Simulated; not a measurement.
**FeAs2 (Lollingite): the effect of fixed moment**

Crystal: FeAs2 (Lollingite).

```
As Fe
1.0
     5.30120    0.00000    0.00000
     0.00000    5.98580    0.00000
     0.00000    0.00000    2.88220
As Fe
4 2
Direct
  0.32370 0.86240 0.50000
  0.67630 0.13760 0.50000
  0.82370 0.63760 0.00000
  0.17630 0.36240 0.00000
  0.50000 0.50000 0.50000
  0.00000 0.00000 0.00000
```

Alike in all runs:

```yaml
Program: an electronic-structure code
Task: single point
Functional: PBE
Potentials_or_basis: built-in PAW
Cutoff: "420 eV (not typed: the program's choice for these potentials)"
k_mesh: 4 × 4 × 8
Occupations: fermi-dirac, width 0.05 eV
```

```tsv
fixed moment	spin	starting moments	energy over the lowest run (meV/atom)	pressure (GPa)	largest force (eV/Å)
0	collinear spin, program default start	-	0.0	0.3	0.26
1.5	collinear spin, ferromagnetic start	[0.0, 0.0, 0.0, 0.0, 0.75, 0.75] μB	46.1	2.6	0.33
3	collinear spin, ferromagnetic start	[0.0, 0.0, 0.0, 0.0, 1.5, 1.5] μB	126.6	7.1	0.41
4.5	collinear spin, ferromagnetic start	[0.0, 0.0, 0.0, 0.0, 2.25, 2.25] μB	277.2	12.9	0.36
6	collinear spin, ferromagnetic start	[0.0, 0.0, 0.0, 0.0, 3.0, 3.0] μB	477.7	19.1	0.35
7.5	collinear spin, ferromagnetic start	[0.0, 0.0, 0.0, 0.0, 3.75, 3.75] μB	739.9	25.3	0.67
9	collinear spin, ferromagnetic start	[0.0, 0.0, 0.0, 0.0, 4.5, 4.5] μB	?	?	?
12	collinear spin, ferromagnetic start	[0.0, 0.0, 0.0, 0.0, 6.0, 6.0] μB	2042.1	45.5	0.77
```

Task: What does the run with fixed moment 9 give?

Result: Energy over the lowest run 1060.3 meV/atom; pressure 31.4 GPa; largest force 1.12 eV/Å.

Worked out: A parabola through the other rows of the energy over the lowest run, of slope 259 meV/atom per unit of fixed moment there, gives 1121.1 meV/atom, against the run's 1060.3. A parabola through the other rows of the pressure, of slope 4.54 GPa per unit of fixed moment there, gives 31.2 GPa, against the run's 31.4. The largest force follows no smooth curve through the other rows.

Caveats: the total moment is fixed, so each spin has its own Fermi level; the thresholds are loose for stress; the pressure on the cell as given is tens of GPa (some runs); forces of over 1 eV/Å show positions far from the minimum, so gaps and moduli don't describe the material at rest (some runs).

Run times: 8 timed runs behind this (PBE single point; inputs of 6 atoms) took 10 to 21 s of wall time each (median 17 s), on 2 threads of Intel Xeon Platinum 8488C (Sapphire Rapids). Launch command: `dft run input.yaml --threads 2 --pin off --max-ram 5632MiB --backend cpu --events-out ev --progress --plain --runs-dir out`. The hosts were shared, and the program was a development build.
